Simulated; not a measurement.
Runs of the program on TaCuN2. It takes space group R-3m (No. 166, trigonal). Conventional cell: a = 3.136 Å, b = 3.136 Å, c = 17.438 Å, α = 90.00°, β = 90.00°, γ = 120.00°. Around Ta (site symmetry -3m) lie 6 N at 1.99 Å. Cu (site symmetry -3m) is surrounded by 2 N at 2.08 Å. Around N (site symmetry 3m) lie 3 Ta at 1.99 Å and 1 Cu at 2.08 Å.

| task | level | cutoff (eV) | basis error allowed | gap on the mesh (eV) | pressure (GPa) | largest force (eV/Å) |
| --- | --- | --- | --- | --- | --- | --- |
| band structure | PBEsol | 414 | 0.002 eV/atom | 0.94 | 17.3 | 6.38 |
| band structure | LDA | 415 | 0.002 eV/atom | 0.92 | 12.3 | (b) |
| single point | PBEsol | 449 | 0.001 eV/atom | 0.94 | 17.3 | 6.38 |
| band structure | r2SCAN | 415 | 0.002 eV/atom | (a) | 20.7 | 6.69 |

Alike in all rows: potentials or basis all-electron LAPW, scalar-relativistic; no spin polarisation; cell as given; k mesh 10 × 10 × 10; smearing fermi-dirac 0.05 eV.

Problem. Fill in the values left out.

Solution. (a) 1.32; (b) 6.28.

Caveats: spin-orbit coupling is left out, which moves the levels of the heavy elements; forces of over 1 eV/Å show positions far from the minimum, so gaps and moduli don't describe the material at rest; so large a pressure means that the cell lies far from this level's equilibrium, or that cutoff or potentials fall short (some runs).

A k mesh can miss the band edges, and the runs leave out spin-orbit coupling on Ta.

Not every run made on this cell is shown here.

Wall time of the runs with 4 atoms in the input: PBEsol band structure, 67 s; PBEsol single point, 70 s; LDA band structure, 71 s; r2SCAN band structure, 81 s. They ran on 2 threads of Arm Neoverse V2 or Intel Xeon Platinum 8375C (Ice Lake). The times give a sense of scale, and aren't a controlled comparison. The hosts were shared with other jobs. The program was a development build.
